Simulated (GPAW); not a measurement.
# HfTe2 (P-3m1) in GPAW: a series of runs, part 2 of 2

GPAW 26.7.0. The steps go on from the part before.

### 4 Single point, PBE

File run.py:

```python
from ase import Atoms
from ase.dft.bandgap import bandgap
from ase.io import write
from ase.units import GPa
from gpaw import GPAW, PW

atoms = Atoms(['Hf', 'Te', 'Te'],
              cell=[[3.9924001523, 0.0, 0.0],
                    [-1.9962000762, 3.457519954, 0.0],
                    [0.0, 0.0, 7.03236271]],
              scaled_positions=[[0.0, 0.0, 0.0],
                                [0.6666666667, 0.3333333333, 0.75269935],
                                [0.3333333333, 0.6666666667, 0.24730065]],
              pbc=True)

calc = GPAW(mode=PW(600),
            xc='PBE',
            kpts={'size': (8, 8, 4), 'gamma': True},
            occupations={'name': 'methfessel-paxton', 'order': 0, 'width': 0.026000000000000002},
            nbands=24,
            convergence={'density': 1e-05, 'energy': 1e-05},
            maxiter=150,
            txt='gpaw.txt')
atoms.calc = calc
energy = atoms.get_potential_energy()
forces = atoms.get_forces()
stress = atoms.get_stress()
calc.write('gs.gpw')
write('result.traj', atoms)
print(f'Energy: {energy:.6f} eV')
print('Forces (eV/A):')
print(forces.round(4))
print('Stress (GPa):', (stress / GPa).round(3))
print('Fermi level:', round(calc.get_fermi_level(), 4), 'eV')
print(f'Gap: {bandgap(calc)[0]:.4f} eV, direct: {bandgap(calc, direct=True)[0]:.4f} eV')
```

Potentials or basis: GPAW PAW data sets (gpaw-data 1.2.1), pw.

Started as:

```sh
$ OMP_NUM_THREADS=1 python run.py
```

gpaw.txt:

```text
__  _  _
 | _ |_)|_||  |
 |__||  | ||/\| - 26.7.0

Input parameters:
  mode=PW(ecut=600.0),
  convergence={'density': 1e-05, 'energy': 1e-05},
  kpts=MonkhorstPack(size=(8, 8, 4), gamma=True),
  maxiter=150,
  nbands=24,
  occupations=Occupations(name='methfessel-paxton', order=0, width=0.026000000000000002),
  xc=XC(name='PBE')

Diagonalizing LCAO Hamiltonian
Converting LCAO to pw mode

             Te

         Te

       Hf

Atoms  # Å, Bohr magnetons
|   | symbol |         x |        y |        z |    initial magnetic moments |
|---|--------|-----------|----------|----------|-----------------------------|
| 0 |     Hf |  0.000000 | 0.000000 | 0.000000 | ( 0.0000,  0.0000,  0.0000) |
| 1 |     Te |  1.996200 | 1.152507 | 5.293255 | ( 0.0000,  0.0000,  0.0000) |
| 2 |     Te | -0.000000 | 2.305013 | 1.739108 | ( 0.0000,  0.0000,  0.0000) |

Unit cell  # Å
| periodic |         x |        y |        z |  lengths |     angles |
|----------|-----------|----------|----------|----------|------------|
|      yes |  3.992400 | 0.000000 | 0.000000 | 3.992400 |  90.000000 |
|      yes | -1.996200 | 3.457520 | 0.000000 | 3.992400 |  90.000000 |
|      yes |  0.000000 | 0.000000 | 7.032363 | 7.032363 | 120.000000 |

Number of symmetries: 12
Symmetry operations  # r_c * U_cc + t_c -> r_c
|    | kind |            matrix            |
|----|------|------------------------------|
|  0 |  σ   |  1, 1, 0,  0,-1, 0,  0, 0, 1 |
|  1 |  S6  |  1, 1, 0, -1, 0, 0,  0, 0,-1 |
|  2 |  E   |  1, 0, 0,  0, 1, 0,  0, 0, 1 |
|  3 |  C2  |  1, 0, 0, -1,-1, 0,  0, 0,-1 |
|  4 |  C2  |  0, 1, 0,  1, 0, 0,  0, 0,-1 |
|  5 |  C3  |  0, 1, 0, -1,-1, 0,  0, 0, 1 |
|  6 |  S6  |  0,-1, 0,  1, 1, 0,  0, 0,-1 |
|  7 |  σ   |  0,-1, 0, -1, 0, 0,  0, 0, 1 |
|  8 |  σ   | -1, 0, 0,  1, 1, 0,  0, 0, 1 |
|  9 |  i   | -1, 0, 0,  0,-1, 0,  0, 0,-1 |
| 10 |  C3  | -1,-1, 0,  1, 0, 0,  0, 0, 1 |
| 11 |  C2  | -1,-1, 0,  0, 1, 0,  0, 0,-1 |

BZ-sampling:
  Number of BZ points: 256
  Number of IBZ points: 35

  Monkhorst-Pack size: [8, 8, 4]
  Monkhorst-Pack shift: [0.0625, 0.0625, 0.125]

K-points  # in reciprocal-cell coordinates
|     |                                coordinates |     weight |
|-----|--------------------------------------------|------------|
|   0 | (  0.00000000,   0.00000000,   0.00000000) | 0.00390625 |
|   1 | (  0.00000000,   0.00000000,   0.25000000) | 0.00781250 |
|   2 | (  0.00000000,   0.00000000,   0.50000000) | 0.00390625 |
|   3 | (  0.12500000,   0.00000000,  -0.25000000) | 0.02343750 |
|   4 | (  0.12500000,   0.00000000,   0.00000000) | 0.02343750 |
|   5 | (  0.12500000,   0.00000000,   0.25000000) | 0.02343750 |
[... 71 lines left out ...]
    |------|--------|-------------|----------|
    |   5s |  2.000 |     -15.089 |    1.180 |
    |   5p |  4.000 |      -5.955 |    1.196 |
    |    s |        |      12.123 |    1.180 |
    |    p |        |      21.256 |    1.196 |
    |    d |        |       0.000 |    1.238 |

    Using partial waves for Te as LCAO basis

Reference energy: -779467.482143  # eV

eigensolver:
  PPCG
  Converge bands: occupied
  niter=2

density mixing:
  MSR1-Mixer
  Pratt-step length: 0.05
  Maximum mixing coefficient: 0.75
  Old densities: 10
  SVD Regularization: 0.005
  Good broyden scale: 1.0
  Trust region scale: 1.0
  Backstep threshold: 4.0
  History deletion threshold: 6.0
  Fourier metric: weight=20.0, sigma=0.015

occupation numbers:
  Methfessel-Paxton:
    width: 0.0260  # eV
    order: 0

poisson solver:
  ecut: 4800.0  # eV

xc functional:
  name: PBE with 2 nearest neighbor stencil

convergence criteria:
- Maximum integral of absolute [dens]ity change: 1e-05 electrons / valence electron
- Maximum [total energy] change in last 3 cyles: 1e-05 eV / valence electron
- Maximum integral of absolute [eigenst]ate change: 4e-08 eV^2 / valence electron
maximum number of iterations: 150

SCF iterations
|iter     | |      energy | eigst |  dens |
|---------|-|-------------|-------|-------|
|iter:   1| |  -16.655949 | -0.25 |       |
|iter:   2| |  -16.589601 | -2.24 | -1.14 |
|iter:   3| |  -16.419230 | -1.92 | -1.18 |
|iter:   4| |  -16.418130 | -2.74 | -1.59 |
|iter:   5| |  -16.419489 | -3.72 | -1.93 |
|iter:   6| |  -16.417480 | -3.94 | -2.16 |
|iter:   7| |  -16.417492 | -5.42 | -3.12 |
|iter:   8| |  -16.417493c| -6.64 | -3.77 |
|iter:   9| |  -16.417493c| -7.90c| -4.35 |
|iter:  10| |  -16.417493c| -8.63c| -5.25c|

Converged in 10 steps
Energy contributions relative to reference atoms: (reference = -779467.482143)

Energy contributions:
  Kinetic:          24.416973
  Coulomb:         -25.699605
  Zero:             -0.120123
  External:          0.000000
  Xc:              -15.014318
  Entropy:          -0.000840
  Spinorbit:         0.000000
  ----------------------------
  Free energy:     -16.417913
  Extrapolated:    -16.417493

dipole moment: (-7.248312, -12.554444, -25.534894)  # |e|*Ang

Fermi level: 5.816
Eigenvalues  # (at kpt = [0.000, 0.000, 0.000])
| band index |      eig [eV] | occ [0-2] |
|------------|---------------|-----------|
|          0 |       -57.104 |     2.000 |
|        ... |               |           |
|          2 |       -25.885 |     2.000 |
|          3 |       -25.884 |     2.000 |
|          4 |        -6.274 |     2.000 |
|          5 |        -5.000 |     2.000 |
|          6 |         0.843 |     2.000 |
|          7 |         3.569 |     2.000 |
[... 8 lines left out ...]
|         16 |         9.759 |     0.000 |
|         17 |         9.937 |     0.000 |
|        ... |               |           |
|         23 |        16.562 |     0.000 |

No gap
No difference between direct/indirect transitions

Forces  # eV/Ang
|        x |        y |        z |
|----------|----------|----------|
|  0.00000 |  0.00000 |  0.00000 |  # Hf   0
|  0.00000 | -0.00000 | -0.20356 |  # Te   1
| -0.00000 |  0.00000 |  0.20356 |  # Te   2

Stress tensor  # eV/Ang^3
|         x |         y |         z |
|-----------|-----------|-----------|
| -0.000620 | -0.000000 |  0.000000 |
| -0.000000 | -0.000620 |  0.000000 |
|  0.000000 |  0.000000 | -0.008323 |

# Writing to gs.gpw (mode='')
```

stdout:

```text
Energy: -16.417493 eV
Forces (eV/A):
[[ 0.      0.      0.    ]
 [ 0.     -0.     -0.2036]
 [-0.      0.      0.2036]]
Stress (GPa): [-0.099 -0.099 -1.334  0.     0.    -0.   ]
Fermi level: 5.816 eV
Gap: 0.0000 eV, direct: 0.0000 eV
```

Hardware: 1 thread of Arm Neoverse V1, shared host.

Results:

```yaml
Free_energy: -16.4179 eV
Pressure: 0.5 GPa
Largest_force: 0.204 eV/Å
Band_gap_on_the_k_mesh: none (metal or under the smearing width)
```

Forces on the atoms (eV/Å):
```
Hf   0.000  0.000  0.000
Te   0.000  0.000 -0.204
Te   0.000  0.000  0.204
```

Levels at points of the mesh, in eV from the Fermi level:
```tsv
k point	band 10	band 11	band 12	band 13	band 14	band 15
(0.00, 0.00, 0.00)	-0.28	0.25	0.25	0.81	0.83	0.83
(0.00, 0.00, 0.50)	-2.21	0.12	0.12	0.82	0.82	1.29
(0.50, 0.50, 0.00)	-2.38	-2.26	-1.34	0.08	2.27	2.29
(0.50, 0.50, 0.50)	-2.38	-1.39	-1.11	-0.12	2.27	2.31
```

Caveat: this functional lacks dispersion, which binds the layers, so the pressure and a relaxed spacing across them are unreliable. Spin-orbit coupling is left out, which matters for the levels of Hf, Te.

### 5 Single point, PBE

File run.py:

```python
from ase.dft.bandgap import bandgap
from ase.io import read, write
from ase.units import GPa
from gpaw import GPAW, PW

atoms = read('POSCAR')

calc = GPAW(mode=PW(600),
            xc='PBE',
            kpts={'size': (8, 8, 4), 'gamma': True},
            occupations={'name': 'methfessel-paxton', 'order': 0, 'width': 0.027000000000000003},
            nbands=24,
            convergence={'density': 1e-05, 'energy': 1e-05},
            maxiter=150,
            txt='gpaw.txt')
atoms.calc = calc
energy = atoms.get_potential_energy()
forces = atoms.get_forces()
stress = atoms.get_stress()
calc.write('gs.gpw')
write('result.traj', atoms)
print(f'Energy: {energy:.6f} eV')
print('Forces (eV/A):')
print(forces.round(4))
print('Stress (GPa):', (stress / GPa).round(3))
print('Fermi level:', round(calc.get_fermi_level(), 4), 'eV')
print(f'Gap: {bandgap(calc)[0]:.4f} eV, direct: {bandgap(calc, direct=True)[0]:.4f} eV')
```

File POSCAR:

```
HfTe2
1.0
    3.9924001523      0.0000000000      0.0000000000
   -1.9962000762      3.4575199540      0.0000000000
    0.0000000000      0.0000000000      7.0323627100
Hf Te
1 2
Direct
    0.0000000000      0.0000000000      0.0000000000
    0.6666666667      0.3333333333      0.7526993500
    0.3333333333      0.6666666667      0.2473006500
```

Started as:

```sh
$ OMP_NUM_THREADS=1 python run.py
```

Hardware: 1 thread of Arm Neoverse V1, shared host.

Results (log left out):

```
Free energy            : -16.4179 eV
Pressure               : 0.5 GPa
Largest force          : 0.204 eV/Å
Band gap on the k mesh : none (metal or under the smearing width)
```

Forces on the atoms (eV/Å):
```
Hf   0.000  0.000  0.000
Te   0.000  0.000 -0.204
Te   0.000  0.000  0.204
```

Stress tensor (GPa, compression positive):
```
0.10 0.00 0.00
0.00 0.10 0.00
0.00 0.00 1.33
```

Levels at points of the mesh, in eV from the Fermi level:
| k point | band 9 | band 10 | band 11 | band 12 | band 13 | band 14 | band 15 | band 16 |
| --- | --- | --- | --- | --- | --- | --- | --- | --- |
| (0.00, 0.00, 0.00) | -2.25 | -0.28 | 0.25 | 0.25 | 0.82 | 0.83 | 0.83 | 3.94 |
| (0.00, 0.00, 0.50) | -2.21 | -2.21 | 0.12 | 0.12 | 0.82 | 0.82 | 1.29 | 4.26 |
| (0.50, 0.50, 0.00) | -2.65 | -2.38 | -2.25 | -1.33 | 0.08 | 2.27 | 2.29 | 3.38 |
| (0.50, 0.50, 0.50) | -2.62 | -2.38 | -1.39 | -1.11 | -0.12 | 2.27 | 2.31 | 3.75 |

Caveat: this functional lacks dispersion, which binds the layers, so the pressure and a relaxed spacing across them are unreliable. The run has no spin-orbit coupling, so splittings on Hf, Te are missing.

### 6 Overview

```tsv
smearing	gap on the mesh (eV)	pressure (GPa)	largest force (eV/Å)
gaussian 0.024 eV	none	0.5	0.20
gaussian 0.025 eV	none	0.5	0.20
gaussian 0.026 eV	none	0.5	0.20
gaussian 0.027 eV	none	0.5	0.20
```

Alike in all rows: task single point; level PBE; potentials or basis GPAW PAW data sets (gpaw-data 1.2.1), pw; no spin polarisation; cell as given; k mesh 8 × 8 × 4; cutoff (eV) 600.

Every run on the cell as given and a fine mesh finds a metal.

Caveats: this functional lacks dispersion, which binds the layers, so the pressure and a relaxed spacing across them are unreliable.

Absolute energies hang on the potentials; compare differences alone.
